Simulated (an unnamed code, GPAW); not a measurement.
## A script for BaZnAsF (GLLB-SC)

These are simulated results from GPAW 26.7.0, not measurements. The cell began as a database structure and was relaxed with r2SCAN in plane waves (unnamed code). It may be hypothetical. All runs are without spin polarisation.

Space group P4/nmm (No. 129), tetragonal; a = 4.235 Å, c = 9.557 Å in the conventional setting, 21.42 Å³ an atom. Ba is surrounded by 4 F at 2.63 Å and 4 As at 3.46 Å; Zn is surrounded by 4 As at 2.58 Å; As is surrounded by 4 Zn at 2.58 Å and 4 Ba at 3.46 Å; F is surrounded by 4 Ba at 2.63 Å.

GLLB-SC is a model potential. Its fundamental gap is the Kohn-Sham gap plus a derivative discontinuity, which the script evaluates at the band edges among the listed k points. Its total energy isn't variational and serves nothing here.

Input script:

```python
import json
from ase import Atoms
from gpaw import GPAW, PW, FermiDirac

atoms = Atoms(['Ba', 'Ba', 'Zn', 'Zn', 'As', 'As', 'F', 'F'],
              cell=[[4.234958, 0.0, 0.0], [0.0, 4.234958, 0.0], [0.0, 0.0, 9.556619]],
              scaled_positions=[[0.0, 0.5, 0.836534], [0.5, -0.0, 0.163466], [0.5, 0.5, 0.5], [-0.0, 0.0, 0.5], [-0.0, 0.5, 0.345452], [0.5, -0.0, 0.654548], [0.5, 0.5, 0.0], [0.0, 0.0, 0.0]],
              pbc=True)
calc = GPAW(mode=PW(400), xc='GLLBSC', kpts={'size': (4, 4, 2), 'gamma': True},
            occupations=FermiDirac(0.02), maxiter=100, legacy_gpaw=True, txt='gpaw.txt')
atoms.calc = calc
res = {'energy': atoms.get_potential_energy(force_consistent=True)}
res['electrons'] = calc.get_number_of_electrons()
res['k'] = calc.get_ibz_k_points().tolist()
res['levels'] = [calc.get_eigenvalues(kpt=i).tolist() for i in range(len(res['k']))]
points = [[0.0, 0.0, 0.0], [0.0, 0.5, 0.0], [0.5, 0.5, 0.0], [0.0, 0.0, 0.5], [0.0, 0.5, 0.5], [0.5, 0.5, 0.5]]
bands = calc.fixed_density(kpts=points, symmetry='off', nbands=round(res['electrons']) // 2 + 6, convergence={'bands': -2}, txt='bands.txt')
res['points'] = [bands.get_eigenvalues(kpt=i).tolist() for i in range(len(points))]
homo, lumo = bands.get_homo_lumo()
potential = calc.hamiltonian.xc.response.calculate_discontinuity_potential(homo, lumo)
res['discontinuity'] = bands.hamiltonian.xc.response.calculate_discontinuity(potential)
json.dump(res, open('results.json', 'w'))
print('free energy (eV):', round(res['energy'], 5))
```

Command: `python run.py`.

The log gpaw.txt, trimmed of paths, versions and times, then the last line on the terminal. An iter line gives the energy in eV and the logarithms of the changes of orbitals (plane waves alone) and density (c: converged):

```
___ ___ ___ _ _ _
 |   |   |_  | | | |

 | | | | | . | | | |

 |__ |  _|___|_____|  26.7.0
 |___|_|

Input parameters:
  kpts: {gamma: True,
         size: (4, 4, 2)}
  maxiter: 100
  mode: {ecut: 400.0,
         name: pw}
  occupations: {fixmagmom: False,
                name: fermi-dirac,
                width: 0.02}
  xc: GLLBSC

System changes: positions, numbers, cell, pbc, initial_charges, initial_magmoms

Initialize ...

species:
  Ba:
    name:    Barium
    Z:       56.0
    valence: 10
    core:    46
    charge:  0.0  # [|e|]
    compensation charges:
      type: gauss
      rc: 0.37  # [Å]
      lmax: 2
    cutoffs:
      filter: 2.06  # [Å]
      core: 2.33  # [Å]
    projectors
    | kind |    occ | energy [eV] | rcut [Å] |

    |------|--------|-------------|----------|

    |   5s |  2.000 |     -33.195 |    1.164 |

    |   6s |  2.000 |      -4.543 |    1.164 |

    |   5p |  6.000 |     -18.426 |    1.164 |

    |    p |        |       0.000 |    1.164 |

    |    d |        |       0.000 |    1.164 |

    |    d |        |      27.211 |    1.164 |

    Using partial waves for Ba as LCAO basis

  Zn:
    name:    Zinc
    Z:       30.0
    valence: 12
    core:    18
    charge:  0.0  # [|e|]
    compensation charges:
      type: gauss
      rc: 0.37  # [Å]
      lmax: 2
    cutoffs:
      filter: 2.14  # [Å]
      core: 2.23  # [Å]
    projectors
    | kind |    occ | energy [eV] | rcut [Å] |

    |------|--------|-------------|----------|

    |   4s |  2.000 |      -8.797 |    1.286 |

    |   4p |  0.000 |      -3.452 |    1.270 |

    |   3d | 10.000 |     -13.837 |    1.180 |

    |    s |        |      18.415 |    1.286 |

    |    p |        |      23.759 |    1.270 |

    |    d |        |      13.374 |    1.180 |

    Using partial waves for Zn as LCAO basis

  As:
    name:    Arsenic
    Z:       33.0
    valence: 5
    core:    28
    charge:  0.0  # [|e|]
    compensation charges:
      type: gauss
      rc: 0.33  # [Å]
      lmax: 2
    cutoffs:
      filter: 1.87  # [Å]
      core: 2.96  # [Å]
    projectors
    | kind |    occ | energy [eV] | rcut [Å] |

    |------|--------|-------------|----------|

    |   4s |  2.000 |     -16.478 |    1.058 |

    |   4p |  3.000 |      -7.456 |    1.058 |

    |    s |        |      10.734 |    1.058 |

    |    p |        |      19.755 |    1.058 |

    |    d |        |       0.000 |    1.058 |

    Using partial waves for As as LCAO basis

  F:
    name:    Fluorine
    Z:       9.0
    valence: 7
    core:    2
    charge:  0.0  # [|e|]
    compensation charges:
      type: gauss
      rc: 0.20  # [Å]
      lmax: 2
    cutoffs:
      filter: 1.14  # [Å]
      core: 0.74  # [Å]
    projectors
    | kind |    occ | energy [eV] | rcut [Å] |

    |------|--------|-------------|----------|

    |   2s |  2.000 |     -36.122 |    0.635 |

    |   2p |  5.000 |     -16.598 |    0.635 |

    |    s |        |      -8.911 |    0.635 |

    |    p |        |      10.613 |    0.635 |

    |    d |        |       0.000 |    0.635 |

    Using partial waves for F as LCAO basis

Reference energy: -668354.542654  # eV

Spin-paired calculation

Convergence criteria:
[... 19 lines left out ...]
       k-points in crystal coordinates                weights
   0:     0.00000000    0.00000000    0.00000000          1/32
   1:     0.00000000    0.00000000    0.50000000          1/32
   2:     0.25000000    0.00000000    0.00000000          4/32
   3:     0.25000000    0.00000000    0.50000000          4/32
   4:     0.25000000    0.25000000    0.00000000          4/32
   5:     0.25000000    0.25000000    0.50000000          4/32
   6:     0.50000000    0.00000000    0.00000000          2/32
   7:     0.50000000    0.00000000    0.50000000          2/32
   8:     0.50000000    0.25000000    0.00000000          4/32
   9:     0.50000000    0.25000000    0.50000000          4/32
          ...
  11:     0.50000000    0.50000000    0.50000000          1/32

Wave functions: Plane wave expansion
  Cutoff energy: 400.000 eV
  Number of coefficients (min, max): 3079, 3156
  Pulay-stress correction: 0.000000 eV/Ang^3 (de/decut=0.000000)
  Using FFTW library
  ScaLapack parameters: grid=1x1, blocksize=None
  Wavefunction extrapolation:
    Improved wavefunction reuse through dual PAW basis

Occupation numbers: Fermi-Dirac:
  width: 0.0200  # eV

Eigensolver
   Davidson(niter=2)

Densities:
  Coarse grid: 20*20*45 grid
  Fine grid: 40*40*90 grid
  Total Charge: 0.000000

Density mixing:
  Method: separate
  Backend: msr1
  Linear mixing parameter: 0.05
  old densities: 10
  Width of damping distribution: 1.1
  Damping of long wavelength oscillations: 20

Hamiltonian:
  XC and Coulomb potentials evaluated on a 40*40*90 grid
  Using the GLLBSC Exchange-Correlation functional
  External potential:
    NoExternalPotential

XC parameters: GLLBSC functional being used consists of
  -----------------------------------------------------------------------
  | Weight | Module     | Description                                   |

  -----------------------------------------------------------------------
  |  1.000 | SCREENING  | GGA_X_PBE_SOL with 2 nearest neighbor stencil |

  |  1.000 | RESPONSE   | eps=0.0500 eV                                 |

  |  1.000 | XC         | GGA_C_PBE_SOL with 2 nearest neighbor stencil |

  -----------------------------------------------------------------------

Total number of cores used: 1

Number of atoms: 8
Number of atomic orbitals: 44
Number of bands in calculation: 44
Number of valence electrons: 68
Bands to converge: occupied

... initialized

Initializing position-dependent things.

Density initialized from atomic densities
Creating initial wave functions:
  44 bands from LCAO basis set

    .---------.
   /|         |

  / |         |

 * Ba         |

 |  |         |

 |  |         |

 |  |         |

 |  | Asn     |

 |  |         |

 ZnAs         |

 |  |         |

 |  |         |

 |  .---------.
 | /  Ba     /
 |/         /
 F---------*
Positions:
   0 Ba     0.000000    2.117479    7.994437    ( 0.0000,  0.0000,  0.0000)
   1 Ba     2.117479    0.000000    1.562182    ( 0.0000,  0.0000,  0.0000)
   2 Zn     2.117479    2.117479    4.778309    ( 0.0000,  0.0000,  0.0000)
   3 Zn     0.000000    0.000000    4.778309    ( 0.0000,  0.0000,  0.0000)
   4 As     0.000000    2.117479    3.301353    ( 0.0000,  0.0000,  0.0000)
   5 As     2.117479    0.000000    6.255266    ( 0.0000,  0.0000,  0.0000)
   6 F      2.117479    2.117479    0.000000    ( 0.0000,  0.0000,  0.0000)
   7 F      0.000000    0.000000    0.000000    ( 0.0000,  0.0000,  0.0000)

Unit cell:
           periodic     x           y           z      points  spacing
  1. axis:    yes    4.234958    0.000000    0.000000    20     0.2117
  2. axis:    yes    0.000000    4.234958    0.000000    20     0.2117
  3. axis:    yes    0.000000    0.000000    9.556619    45     0.2124

  Lengths:   4.234958   4.234958   9.556619
  Angles:   90.000000  90.000000  90.000000

Effective grid spacing dv^(1/3) = 0.2120

iter:   1   -40.607060
iter:   2   -37.637781   -0.93  -1.17
iter:   3   -34.466893   -1.58  -1.15
iter:   4   -33.137989   -1.73  -1.41
iter:   5   -33.187396   -2.83  -1.35
iter:   6   -32.894192   -2.76  -1.54
iter:   7   -33.062298   -3.30  -1.75
iter:   8   -33.028425   -3.15  -1.94
iter:   9   -33.231841   -3.46  -2.12
iter:  10   -33.114508   -4.11  -2.78
iter:  11   -33.205351   -4.08  -2.63
iter:  12   -33.170859   -5.10  -3.01
iter:  13   -33.168809   -6.19  -3.65
iter:  14   -33.170710c  -7.21  -4.11c
iter:  15   -33.170297c  -7.33  -4.15c
iter:  16   -33.169479c  -7.71c -4.70c

Converged after 16 iterations.

Energy contributions relative to reference atoms: (reference = -668354.542654)

Kinetic:       +136.548487
Potential:     -115.256932
External:        +0.000000
XC:             -54.892126
Entropy (-ST):   -0.000010
Local:           +0.431097
SIC:             +0.000000
--------------------------
Free energy:    -33.169484
Extrapolated:   -33.169479

GLLBSC response reference energy: 6.04564 eV (from HOMO)

Showing only first 2 kpts
 Kpt  Band  Eigenvalues  Occupancy
  0    32      6.04621    1.99976
  0    33      6.04621    1.99976
  0    34      6.38354    0.00079
  0    35      7.94898    0.00000

  1    32      6.04064    1.99982
  1    33      6.04064    1.99982
  1    34      6.43935    0.00005
  1    35      8.06112    0.00000

Fermi level: 6.22685

Gap: 0.337 eV
Transition (v -> c):
  (s=0, k=0, n=33, [0.00, 0.00, 0.00]) -> (s=0, k=0, n=34, [0.00, 0.00, 0.00])
No difference between direct/indirect transitions

free energy (eV): -33.16948
```

The gap in the log is over the mesh alone; results.json adds the listed points. GLLB-SC gives a gap of 0.50 eV (0.337 eV Kohn-Sham over the listed points plus 0.159 eV discontinuity). On the same cell, plane-wave PBE (unnamed code, 6×6×4 k points and the special points) gives a gap of 0.26 eV and r2SCAN a gap of 0.59 eV; on shared hosts these took about 25 and 49 core-seconds on the 8-atom cell. Spin-orbit coupling, left out in all these runs, can cut or reorder the gap by tenths of an eV, up to about 1 eV with Pb or Bi.

Spin-orbit coupling is left out.
